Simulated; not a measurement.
# WO3 (P4/nmm): further runs, part 2 of 2

Earlier steps stand in the parts before.

**3. Relaxation of cell and atoms, PBEsol+D4**

input.yaml reads:

```yaml
crystal:
  lattice:
    - [5.3031, 0.0, 0.0]
    - [0.0, 5.3031, 0.0]
    - [0.0, 0.0, 3.9348]
  atoms:
    - { symbol: W, position: [0.0, 0.5, 0.0664] }
    - { symbol: W, position: [0.5, 0.0, 0.9336] }
    - { symbol: O, position: [0.0, 0.5, 0.506] }
    - { symbol: O, position: [0.5, 0.0, 0.494] }
    - { symbol: O, position: [0.25, 0.25, 0.0] }
    - { symbol: O, position: [0.75, 0.25, 0.0] }
    - { symbol: O, position: [0.75, 0.75, 0.0] }
    - { symbol: O, position: [0.25, 0.75, 0.0] }
hamiltonian:
  xc: pbesol
  pseudopotentials: { kind: paw }
  dispersion: d4
kpoints:
  mp_grid: { grid: [5, 5, 7] }
scf:
  occupations: { method: fermi_dirac, width: 0.05 }
output:
  forces: true
  stress: true
  eigenvalues: true
relax:
  f_tol: 0.01
  max_steps: 40
  cell: { stress_tol: 0.05 }
```

Potentials or basis: built-in PAW.

The run is started by

```sh
$ dft run input.yaml --threads 4 --pin off --max-ram 11264MiB --backend cpu --events-out ev --progress --plain --runs-dir out
```

Standard output:

```text
Warning: RAYON_NUM_THREADS=4 ignored (pool sized by the plan → 4); use --threads N
Engine: dft, aarch64-unknown-linux-gnu
Pseudopotentials: kind: paw
Pseudopotential: W, paw, valence charge 14, recommended cutoff 420 eV (normal), W.paw
Pseudopotential: O, paw, valence charge 6, recommended cutoff 420 eV (normal), O.paw
Functional definition: PBEsol
  exchange = pbesol_x
  correlation = pbesol_c
Crystal: 8 atoms, lattice volume = 110.658 Å³
Basis set: ecut = 420 eV, 2141 PW (Γ), exchange–correlation on 72×72×54 points (8 copies of the dense FFT grid, shifted against one another)
Bands: 40, of which v1, the nominal top of the filled ones, is band 32 counted from 1 (31 counted from 0)
Symmetry: 16 space group operations
Space group: P4/nmm (ITA 129), of the structure as read, at distance tolerance 4.8e-5 Å
k-points: 24 of 175
Non-local potential: W, projectors of the file, l = 0: 3, l = 1: 2, l = 2: 2, l = 3: 1
Non-local potential: O, projectors of the file, l = 0: 2, l = 1: 2, l = 2: 1
PAW form: soft (Blöchl's): semilocal exchange-correlation on the pseudo side does not see the compensation charge
PAW frozen core: W, regenerated for the run's functional, and the local potential with it (the file was generated under x = pbe(κ = 0.804, μ = 0.2195149727645171), c = pbe(β = 0.06672455060314922))
PAW frozen core: O, regenerated for the run's functional, and the local potential with it (the file was generated under x = pbe(κ = 0.804, μ = 0.2195149727645171), c = pbe(β = 0.06672455060314922))
PAW one-centre angular grid: W, 590 points (default); XC on 64 Gauss nodes
PAW one-centre angular grid: O, 110 points (default); XC on 64 Gauss nodes
Initial density: superposition of atomic densities (neutral atoms: chi_scale 0, normalization atom), corrected by the library's trained network
Initial wavefunctions: pseudopotential atomic-orbital guess
Functional: x = pbesol(κ = 0.804, μ = 0.12345679012345678), c = pbesol(β = 0.046)
SCF iter   1: F=—  HF=-23881.365842 eV  |F-HF|=—  |Δ(HF+E_count)|=         —  Δρ=1.70e-2  dr2=2.82e-1  ethr=1.77e-3  ⟨swp⟩=6.2  Hψ=3882  notcnv=0  defer=2
preconditioner: auto → Resta (q_TF=auto, 2.490 Å⁻¹)  ε∞=5.6  [insulator: Δε(μ)=0.317 eV  Ē_g=11.416 eV  σ=0.050 eV  W_gap=0.92  n_scr=30 (ndim 8)  ℏωp=24.5 eV  f_vac=0.199  D(μ)=0.12/eV (n_scr^D=0)  ε∞_Penn≈5.6]
SCF iter   2: F=—  HF=-23881.311634 eV  |F-HF|=—  |Δ(HF+E_count)|=   5.42e-2  Δρ=5.59e-3  dr2=3.14e-2  ethr=4.41e-4  ⟨swp⟩=2.0  Hψ=1721  notcnv=0  defer=40
SCF iter   3: F=—  HF=-23881.305658 eV  |F-HF|=—  |Δ(HF+E_count)|=   5.98e-3  Δρ=1.52e-3  dr2=1.51e-3  ethr=4.90e-5  ⟨swp⟩=2.0  Hψ=1503  notcnv=0  defer=40
SCF iter   4: F=—  HF=-23881.305862 eV  |F-HF|=—  |Δ(HF+E_count)|=   2.04e-4  Δρ=6.85e-4  dr2=4.76e-4  ethr=2.36e-6  ⟨swp⟩=2.0  Hψ=1651  notcnv=0  defer=40
SCF iter   5: F=—  HF=-23881.305777 eV  |F-HF|=—  |Δ(HF+E_count)|=   8.49e-5  Δρ=1.68e-4  dr2=2.41e-5  ethr=7.44e-7  ⟨swp⟩=2.0  Hψ=1388  notcnv=0  defer=40
SCF iter   6: F=—  HF=-23881.305219 eV  |F-HF|=—  |Δ(HF+E_count)|=   5.58e-4  Δρ=5.94e-5  dr2=5.27e-6  ethr=3.77e-8  ⟨swp⟩=2.0  Hψ=1603  notcnv=0  defer=40
SCF iter   7: F=—  HF=-23881.305218 eV  |F-HF|=—  |Δ(HF+E_count)|=   7.27e-7  Δρ=1.85e-5  dr2=5.22e-7  ethr=8.23e-9  ⟨swp⟩=2.1  Hψ=1054  notcnv=0  defer=40
SCF iter   8: F=-23881.305219 eV  HF=-23881.305219 eV  |F-HF|=2.51e-8  |Δ(HF+E_count)|=   2.57e-7  Δρ=2.99e-6  dr2=1.79e-8  ethr=1.56e-10  ⟨swp⟩=10.7  Hψ=3976  notcnv=0
SCF 1 converged in 8 iterations: F = -23881.305219 eV  dr2 = 1.79e-8
relax step   1: F+E_penalty+E_count = -23881.30521865 eV  Δ(F+E_penalty+E_count) = +0.000e0 eV  max|allowed force component| = 8.834e-1 eV/Å  Δτ_max = 0.0000 Å  P = +1.265 GPa  Ω = 110.658 Å³  (8 SCF iters, dr2 threshold 1.00e-7 eV, accepted)
[... 70 lines left out ...]
basis re-selected at this cell: Δ(F+E_penalty+E_count) = +1.455e-3 eV, ΔP = -0.025 GPa vs the last step (what re-selecting the basis moved, of the pressure what is left beyond the Pulay correction that the steps carried, after the strain that the cell walked since its last selection, with what the two solves' SCF thresholds leave and, on support functions, any second-order correction that the steps lacked; it is no measure of the basis error at this ecutwfc). This SCF's stress stands 3.18e-2 GPa from its target on what of the cell is left free (relax.cell.stress_tol is 5.00e-2 GPa) and its largest allowed force component is 1.94e-3 eV/Å (relax.f_tol is 1.00e-2 eV/Å): within both
SCF converged after 7 iterations
Free energy (F): -23881.326989 eV
Harris-Foulkes:  -23881.326989 eV  (|F-HF|=5.82e-11)
Internal energy: -23881.326816 eV  (E = F + TS)
E sigma→0 (E₀):  -23881.326902 eV
Entropy (-TS):   -0.000173 eV (-0.022 meV/atom)
Fermi energy:    6.385198 eV
--- Per-component energies (eV) ---
  E_band       = -704.197706
  E_kinetic    = 1938.699309
  E_local      = -5443.933536  (includes V_loc(G=0)·N_el)
  E_nonlocal   = 290.447656
  E_hartree    = 2002.333601
  E_xc         = -960.448877
  E_vxc        = -1028.356081  (∫ρ·V_xc dr)
  E_paw        = -17784.384386  (= ΣΔE_a)
  E_vpaw       = -465.737287  (= ΣTr[D̂ρ^β])
  E_aug_tail   = 0.014781  (compensation charges beyond the density's cutoff)
  E_ewald      = -3923.812831
  E_disp       = -0.897844  (pairwise vdW)
  E_core_change = 0.655312  (= ΣΔE_core)
  E_smearing   = -0.000173  (= −TS)
  E_closure    = 0.000000  (closes the sum)
  Σ components = -23881.326989   (vs F -23881.326989, Δ=0.00e0)
--- Forces (eV/Å), atoms counted from 1 ---
  atom   1  W      0.00000000     0.00000000    -0.00142018
  atom   2  W      0.00000000     0.00000000     0.00142018
  atom   3  O      0.00000000     0.00000000     0.00194412
  atom   4  O      0.00000000     0.00000000    -0.00194412
  atom   5  O     -0.00000000     0.00000000     0.00000000
  atom   6  O     -0.00000000    -0.00000000     0.00000000
  atom   7  O     -0.00000000     0.00000000     0.00000000
  atom   8  O     -0.00000000     0.00000000     0.00000000
  max |Σ_I F_I| component: 2.17e-19 eV/Å
--- Stress (GPa, compression-positive) ---
       -0.018096       0.000000       0.000000
        0.000000      -0.018096       0.000000
        0.000000       0.000000      -0.031827
  P = ⅓ Tr σ = -0.0227 GPa (-0.227 kbar)
--- Band table (eV; the first three rows and the last of 24) ---
  k-point 0: bands = ["-68.5435", "-68.5430", "-32.9018", "-32.8969", "-32.8756", "-32.8756", "-32.8013", "-32.8013", "-12.3834", "-11.6126", "-11.5459", "-11.4062", "-10.3027", "-10.3027", "-1.1394", "-0.8259", "0.3805", "2.0090", "2.0090", "2.8041", "3.1504", "3.1504", "3.4027", "3.4027", "3.5835", "4.4975", "4.4975", "4.6521", "4.8527", "4.9405", "4.9405", "6.0868", "6.6654", "7.5151", "7.5151", "10.9993", "10.9993", "11.0949", "11.5694", "11.7097"]
  k-point 1: bands = ["-68.5434", "-68.5430", "-32.9115", "-32.9064", "-32.8751", "-32.8751", "-32.8008", "-32.8008", "-12.3120", "-11.5428", "-11.4230", "-11.2851", "-10.2989", "-10.2989", "-1.1388", "-0.8259", "0.3963", "1.5529", "1.5529", "2.0930", "2.6860", "3.0653", "3.0653", "3.5116", "3.5116", "4.3124", "4.6818", "4.6818", "4.8065", "4.9400", "4.9400", "6.0886", "6.6690", "8.0511", "8.0511", "11.0882", "11.0882", "11.5684", "11.7095", "11.9728"]
  k-point 2: bands = ["-68.5434", "-68.5429", "-32.9331", "-32.9277", "-32.8739", "-32.8739", "-32.7998", "-32.7998", "-12.1924", "-11.5356", "-10.9661", "-10.9205", "-10.2903", "-10.2903", "-1.1378", "-0.8304", "0.4320", "0.5976", "0.9128", "0.9128", "0.9526", "2.8144", "2.8144", "3.3750", "3.3750", "3.9558", "4.7050", "4.9340", "4.9340", "5.3279", "5.3279", "6.0914", "6.6768", "9.1018", "9.1018", "11.3653", "11.3653", "11.5657", "11.7084", "13.1019"]
  k-point 23: bands = ["-68.5431", "-68.5431", "-32.9478", "-32.9473", "-32.8770", "-32.8699", "-32.8023", "-32.7952", "-11.8151", "-11.6847", "-10.5530", "-10.5395", "-10.4817", "-10.3215", "-1.0129", "-0.6826", "-0.4009", "-0.3570", "0.4816", "0.5962", "2.0691", "2.2821", "2.5476", "2.6181", "3.2033", "3.7557", "4.0975", "4.2295", "4.4551", "4.5627", "5.6846", "5.7460", "9.8981", "9.9262", "10.0271", "10.2766", "11.4393", "11.6829", "12.9677", "13.6193"]
--- Relaxed structure (6 steps of the walk, 6 accepted, 1 SCFs on fresh bases) ---
  F+E_penalty+E_count = -23881.32698856 eV   max|allowed force component| = 1.944e-3 eV/Å   (the final SCF, on the basis selected at the relaxed cell)
  cell:  # Å, volume = 110.2828 Å³
    - [5.306575159914173, 4.653620157465782e-35, 0.0]
    - [1.2631254713121408e-34, 5.306575159914173, 0.0]
    - [0.0, 0.0, 3.916330216291056]
  atoms:
    - { symbol: W, position: [1.3406101777777518e-35, 0.5, 0.06406053500780264] }
    - { symbol: W, position: [0.5, -2.1279526631392883e-36, 0.935939464992197] }
    - { symbol: O, position: [-1.3831692310405375e-35, 0.5, 0.5122684787701512] }
    - { symbol: O, position: [0.5, -9.930445761316677e-37, 0.4877315212298485] }
    - { symbol: O, position: [0.25, 0.25, -6.888546892380199e-21] }
    - { symbol: O, position: [0.75, 0.25, -6.888546892380199e-21] }
    - { symbol: O, position: [0.75, 0.75, -6.888546892380199e-21] }
    - { symbol: O, position: [0.25, 0.75, -6.888546892380199e-21] }
```

It took 14 s on 4 threads of Arm Neoverse V2, shared host; peak memory 0.46 GiB.

Results:

* Free energy: -23881.3270 eV
* Relaxed volume: 13.79 Å³/atom
* Relaxed cell: a = 5.307 Å, b = 5.307 Å, c = 3.916 Å, α = 90.00°, β = 90.00°, γ = 90.00°
* Space group after relaxing (to 0.05 Å): P4/nmm (No. 129)
* Energy gained by relaxing: 2.7 meV/atom
* Ionic steps: 7
* Pressure after relaxing: 0.0 GPa
* Band gap on the k mesh: 0.57 eV, indirect (least direct gap 0.58 eV)

Step by step:
```csv
step,energy change (eV),largest force (eV/Å),volume (Å³)
1,0.0000,0.8834,110.66
2,-0.0159,0.3050,110.72
3,-0.0196,0.1421,110.49
4,-0.0217,0.0910,110.52
5,-0.0236,0.0183,110.20
6,-0.0232,0.0018,110.28
7,-0.0218,0.0019,110.28
```

Final structure:
```cif
data_structure
_symmetry_space_group_name_H-M 'P 1'
_symmetry_Int_Tables_number 1
_cell_length_a 5.3066
_cell_length_b 5.3066
_cell_length_c 3.9163
_cell_angle_alpha 90.000
_cell_angle_beta 90.000
_cell_angle_gamma 90.000
_cell_volume 110.28
loop_
_atom_site_label
_atom_site_type_symbol
_atom_site_fract_x
_atom_site_fract_y
_atom_site_fract_z
_atom_site_occupancy
W1 W 0.00000 0.50000 0.06406 1
W2 W 0.50000 0.00000 0.93594 1
O1 O 0.00000 0.50000 0.51227 1
O2 O 0.50000 0.00000 0.48773 1
O3 O 0.25000 0.25000 0.00000 1
O4 O 0.75000 0.25000 0.00000 1
O5 O 0.75000 0.75000 0.00000 1
O6 O 0.25000 0.75000 0.00000 1
```

Caveat: odd divisions of the mesh miss points on the zone boundary, where band edges often lie, so the gap on the mesh can be too wide; the plane-wave basis is chosen anew once the cell has moved, so the energies of steps on either side of that aren't comparable; the pressure holds a Pulay correction of +0.7 GPa for the finite cutoff; spin-orbit coupling is left out, which moves the levels of the heavy elements; the PAW data sets come from PBE, with cores solved anew for the run's functional, which leaves a small shift of forces and pressure. A k mesh can miss the band edges.
